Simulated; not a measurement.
## Sensitivity of the gradients in NaTaO₃ to the input

This input was run with an electronic-structure code:

```yaml
crystal:
  lattice:
    - [5.51999928, 0.0, 0.0]
    - [0.0, 7.77470694, 0.0]
    - [0.0, 0.0, 5.45388623]
  atoms:
    - { symbol: Na, position: [0.97516632, 0.75, 0.99508298] }
    - { symbol: Na, position: [0.02483368, 0.25, 0.00491702] }
    - { symbol: Na, position: [0.47516632, 0.75, 0.50491702] }
    - { symbol: Na, position: [0.52483368, 0.25, 0.49508298] }
    - { symbol: Ta, position: [0.0, 0.5, 0.5] }
    - { symbol: Ta, position: [0.0, 0.0, 0.5] }
    - { symbol: Ta, position: [0.5, 0.5, 0.0] }
    - { symbol: Ta, position: [0.5, 0.0, 0.0] }
    - { symbol: O, position: [0.78914525, 0.46390975, 0.20971814] }
    - { symbol: O, position: [0.21085475, 0.96390975, 0.79028186] }
    - { symbol: O, position: [0.28914525, 0.46390975, 0.29028186] }
    - { symbol: O, position: [0.71085475, 0.96390975, 0.70971814] }
    - { symbol: O, position: [0.78914525, 0.03609025, 0.20971814] }
    - { symbol: O, position: [0.21085475, 0.53609025, 0.79028186] }
    - { symbol: O, position: [0.28914525, 0.03609025, 0.29028186] }
    - { symbol: O, position: [0.71085475, 0.53609025, 0.70971814] }
    - { symbol: O, position: [0.5147051, 0.75, 0.07063552] }
    - { symbol: O, position: [0.4852949, 0.25, 0.92936448] }
    - { symbol: O, position: [0.0147051, 0.75, 0.42936448] }
    - { symbol: O, position: [0.9852949, 0.25, 0.57063552] }
kpoints:
  mp_grid: { grid: [4, 3, 4] }
scf:
  occupations: { method: fermi_dirac, width: 0.02 }
  mixing: { algorithm: anderson, beta: 0.3 }
hamiltonian:
  xc: pbe
  pseudopotentials: { kind: paw }
  dispersion: d3bj
  hubbard: { sites: [{ species: Ta, l: d, u_eff: 4.0 }], double_counting: amf }
output:
  forces: true
  stress: true
  populations: true
  efg:
    quadrupole_moments_barn: { Na: 0.104, Ta: 3.17, O: -0.02558 }
    contact_densities: true
```

```sh
dft run input.yaml --threads 1 --pin off --max-ram 3072MiB --backend cpu --events-out ev --progress --plain --runs-dir out
```

It converged. Of its output the block on the nuclei alone is shown, without the SCF iterations, energies, forces and stress (one atom of each set):

```
--- PAW observables at the nuclei: V_zz in 10²¹ V/m², potentials from the cell's mean, atoms counted from 1 ---
  atom   1  Na V_zz =    -0.595674   η = 0.8872   by run symmetry: allowed   C_q = -1.4979 MHz
            electrostatic potential = -983.575325 V   contact ρ = 5904.232689 e/Å³
  atom   5  Ta V_zz =    +1.977302   η = 0.5590   by run symmetry: allowed   C_q = +151.5607 MHz
            electrostatic potential = -14486.659613 V   contact ρ = 8154540.487247 e/Å³
  atom   9  O  V_zz =    +1.960905   η = 0.2714   by run symmetry: allowed   C_q = -1.2129 MHz
            electrostatic potential = -625.766976 V   contact ρ = 2156.505917 e/Å³
  atom  17  O  V_zz =    +1.969001   η = 0.1843   by run symmetry: allowed   C_q = -1.2179 MHz
            electrostatic potential = -625.764864 V   contact ρ = 2156.485187 e/Å³
```

(1) Can these gradients be trusted, and how do they compare with a run on standard settings?

Results:

(1) As results of these settings, within the limits told below. Against the standard input the change is `hamiltonian.dispersion`: not typed → d3bj; `scf.mixing.algorithm`: not typed → anderson; `scf.mixing.beta`: not typed → 0.3; `hamiltonian.hubbard`: not typed → {sites: [{species: Ta, l: d, u_eff: 4.0}], double_counting: amf}. A site carries the number of its first atom; V_zz in 10²¹ V/m².

| site | V_zz standard | η standard | V_zz here | η here |
| --- | --- | --- | --- | --- |
| Na | -0.59 | 0.88 | -0.60 | 0.89 |
| Ta | 1.89 | 0.49 | 1.98 | 0.56 |
| O9 | 1.56 | 0.33 | 1.96 | 0.27 |
| O17 | 1.57 | 0.24 | 1.97 | 0.18 |

The largest change of V_zz is on O17, from 1.57 to 1.97. In per cent, |V_zz| changes by +1 on Na, +5 on Ta, +25 on O (all sites that start above 0.5). The dispersion term itself leaves the density as it is. SCF iterations: 7 and 11.

On the reference run: At this cell the principal stresses reach 5 GPa in size with PBE, which can matter for small gradients. Without spin–orbit coupling the gradients at and beside Ta can be off by some per cent, at some sites by more. With these PAW files V_zz is typically within 2 to 3 % of all-electron values, but misses above 10 % occur on Ta.

Timing: of two timed runs behind this (inputs of 20 atoms), the shorter took 41 s of wall time and the longer 58 s, on one thread of Arm Neoverse V1. The hosts were shared, and the program was a development build.
